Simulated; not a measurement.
# GaN: ideal shear of a crystal plane

All numbers below come from DFT r2SCAN, scalar-relativistic, plane waves, PAW. Settings: plane waves to 500 eV, k-mesh 10×10×2 (Γ-centred), Gaussian smearing 0.05 eV. No spin polarisation. Energies are free energies at this smearing, counted from the undisturbed cell; pressure is positive in compression.

The starting cell (as given, not relaxed at this level; it stands at -1.2 GPa; this zinc-blende form isn't the usual structure):

```
Ga N
1.0
     2.25350   -2.25350    0.00000
     2.25350    0.00000   -2.25350
     9.01400    9.01400    9.01400
Ga N
6 6
Direct
  0.66667 0.66667 0.06247
  0.00000 0.00000 0.89580
  0.33333 0.33333 0.22913
  0.66667 0.66667 0.56247
  0.00000 0.00000 0.39580
  0.33333 0.33333 0.72913
  0.66667 0.66667 0.43747
  0.00000 0.00000 0.27080
  0.33333 0.33333 0.60413
  0.66667 0.66667 0.93747
  0.00000 0.00000 0.77080
  0.33333 0.33333 0.10413
```

The cut lies on the cell's a–b face, a (1 -1 1) plane (indices in the standard cell, whose axes needn't be the Cartesian ones shown) of area 8.80 Å², between layers 1.95 Å apart. Vector c is tilted by f times 1·a + 0·b (length 3.187 Å) with the atoms' Cartesian places fixed: one unrelaxed fault a cell. The traction is dγ/du, the slope of γ against the slip u in Å. Some rows repeat others by symmetry and weren't run.

| f | γ (mJ/m²) | traction (GPa) |
| --- | --- | --- |
| 0.0000 | 0 | 0.0 |
| 0.1000 | 177 | 11.2 |
| 0.2000 | 708 | 21.7 |
| 0.3000 | 1500 | 26.4 |
| 0.4000 | 2261 | 19.0 |
| 0.5000 | 2583 | 0.0 |
| 0.6000 | 2261 | -19.0 |
| 0.7000 | 1500 | -26.4 |
| 0.8000 | 708 | -21.7 |
| 0.9000 | 177 | -11.2 |

Problem. Read off the first barrier and the stress needed to climb it, and compare with Frenkel's sinusoid.

Solution. The first sampled maximum lies at f = 0.500, a slip of 1.59 Å, with γ ≈ 2583 mJ/m², which stands in for the unstable fault energy γ_us, and the steepest sampled slope before it is 26.4 GPa. A sinusoid γ = γ_us sin²(πu/λ) with its maximum there has λ = 3.19 Å and a largest slope πγ_us/λ = 25.5 GPa (1 mJ/m² per Å = 0.01 GPa). The stand-in is too high: the stress and forces give a traction of 13.3 GPa across the line at this point, so it is no saddle, and slip that bends off the line crosses lower.

Problem. Is there a metastable fault on this line?

Solution. Apart from points where γ returns to about zero, no local minimum shows among the samples, so at this sampling the line offers no fault for a dislocation to split on; a fault can still lie off the line.

The cut is rigid; relaxing the faces lowers these energies and usually the stresses. The start isn't at rest at this level: it stands under -1.2 GPa with forces up to 0.00 eV/Å, so these aren't the figures of the relaxed crystal.

Cost: 6 runs of about 17 core-minutes in all, on Arm Neoverse V1 (shared hosts).